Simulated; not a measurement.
Charge transition levels of the Li interstitial in SnS2, term by term

Method: DFT PBE, scalar-relativistic, plane waves, PAW. Settings: 420 eV cutoff, 2×2×2 k-mesh, shifted by half a step, Gaussian smearing of 0.01 eV, collinear spin in charge 0 alone.

Host crystal, relaxed:

```
Sn S
1.0
     3.70312    0.00000    0.00000
    -1.85156    3.20700    0.00000
     0.00000    0.00000    6.82768
Sn S
1 2
Direct
  0.00000 0.00000 0.00000
  0.33333 0.66667 0.21645
  0.66667 0.33333 0.78355
```

The Li interstitial was set at (0.000, 0.000, 0.500) of the host cell, in a supercell of 27 sites (730 Å³), relaxed at fixed cell in each charge q, from a start with the atoms near it displaced at random. In charges +1, 0 some atom moved by up to 2.2 Å, so the relaxed defect can differ in kind from the start: near the site, 6 S at 2.88 Å, 2 Sn at 3.41 Å became 1 S at 2.42 Å, 3 S at 2.58 Å (charge +1); 1 S at 2.41 Å, 2 S at 2.48 Å, 1 Sn at 3.50 Å, 1 S at 3.51 Å (charge 0). The host's Kohn–Sham gap is 1.53 eV and its static dielectric constant 12.3 (mean). For each charge: the supercell's free energy over the neutral one with q electrons exchanged at the valence band top, F(q) − F(0) + qE_v; the image-charge term; and the term that aligns the potential far from the defect with the host's.

```csv
q,F(q) − F(0) + qE_v (eV),image charge (eV),alignment (eV)
+1,-1.729,0.218,0.025
0,0.000,0.000,0.000
```

Task: Add the terms and find the levels between neighbouring charges, ε(q/q′) = [A(q′) − A(q)]/(q − q′), with and without the two corrections.

Result: A(q): -1.486 eV for +1, 0.000 eV for 0.
```
 level corrected (eV over E_v) uncorrected (eV)
(+1/0)                     1.49              1.73
```

As a check, a point charge in a simple cubic cell of this volume has q²αe²/(2εL) = 0.184 q² eV (e² = 14.40 eV Å, α = 2.837, L = 9.00 Å); the shape of the real cell and the anisotropy of ε can change it somewhat. The term grows as q², so it pushes donor levels down and acceptor levels up.

Task: Which of these charges is lowest with the Fermi level at the valence band top, at mid-gap and at the conduction band bottom?

Result: The line A(q) + qE_F that lies lowest gives the charge: +1 at E_F = 0.00 eV, +1 at E_F = 0.77 eV, 0 at E_F = 1.53 eV. In charge 0 the cell has partly filled levels, from a carrier spread over the host's bands, a defect level that the small cell broadens into a band, or a degenerate defect level, so the levels beside it are doubtful. Charges beyond those computed could lie lower near the band edges.

Task: The neutral defect forms at -1.63 eV with atoms taken from and returned to the elements. What are the formation energies at those three Fermi levels, and what share of sites would hold the defect at 1200 K with E_F at mid-gap, if the host still stood at that temperature?

Result: E_f = E_f(0) + A(q) + qE_F = -3.11, -2.35, -1.63 eV. With E_f this low the dilute formula fails: the defect would form in large numbers and pin the Fermi level, or these chemical potentials lie outside the host's range of stability. This is the Li-rich limit; a poorer supply of Li, or a competing compound of it, raises E_f. The small cell and the narrow Kohn–Sham gap leave errors of tenths of an eV or more.

Cost: 6 of the runs behind this took 3.3 s to 4.6 min of wall time each (median 16 s), on 1 to 10 threads of Intel Xeon 6975P-C (Granite Rapids) or Intel Xeon Platinum 8259CL (Skylake/Cascade Lake), where recorded. For example: PBE single point (27 atoms), 3.7 s on 4 threads; PBE relaxation (2 runs, 28 atoms), 78 s to 4.6 min each on 4 threads. Launch command of the longest: `dft run input.yaml --threads 4 --pin off --max-ram 10240MiB --backend cpu --events-out ev --progress --plain --runs-dir out`. The times give a sense of scale, and aren't a controlled comparison. Some machines were shared, and the program was a development build.
